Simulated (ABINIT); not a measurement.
Crystal: TePd.

```
CELL_PARAMETERS angstrom
4.15210 0.00000 0.00000
-2.07605 3.59582 0.00000
0.00000 0.00000 5.67190
ATOMIC_POSITIONS crystal
Te 0.66667 0.33333 0.75000
Te 0.33333 0.66667 0.25000
Pd 0.00000 0.00000 0.50000
Pd 0.00000 0.00000 0.00000
```

* Program: ABINIT 10.8.3 (patched build)
* Task: single point
* Functional: PBEsol
* Potentials or basis: PseudoDojo NC SR PBEsol v0.4.1 standard
* Cutoff: 1116 eV
* k mesh: 7 × 7 × 5
* Occupations: fermi-dirac, width 0.05 eV
* Spin: no spin polarisation

On this cell: pressure -0.3 GPa; largest force under 0.003 eV/Å; band gap on the k mesh none (metal or under the smearing width).

The same run follows on a disturbed copy (atoms moved at random, drawn with an rms of 0.05 Å):

```xyz
4
Lattice="4.1521 0.0000 0.0000 -2.0760 3.5958 0.0000 0.0000 0.0000 5.6719" Properties=species:S:1:pos:R:3 pbc="T T T"
Te    2.0794    1.2128    4.2479
Te    0.0072    2.4001    1.3812
Pd    0.0391    0.0422    2.8856
Pd   -0.0661    0.0167    0.0029
```

**Question.** What changes?

**Answer.** The energy (extrapolated to zero smearing) moves by +6.5 meV/atom; pressure -0.1 GPa; largest force 0.438 eV/Å; band gap on the k mesh none (metal or under the smearing width).

Forces on the atoms (eV/Å):
```
Te  -0.038  0.081  0.034
Te  -0.130  0.079  0.251
Pd  -0.061 -0.108 -0.420
Pd   0.228 -0.052  0.136
```

Stress tensor (GPa, compression positive):
```
 0.34  0.19  0.01
 0.19  0.17 -0.01
 0.01 -0.01 -0.80
```

Cost: of two timed runs behind this (PBEsol single point; inputs of 4 atoms), the shorter needed 5.5 min of wall time and the longer 7.8 min, on 1 to 4 threads or MPI ranks of Arm Neoverse V1. Launch command of the longer: `mpirun --bind-to none -np 4 abinit run.abi > log 2>&1`. The hosts were shared with other jobs, which can slow a run.
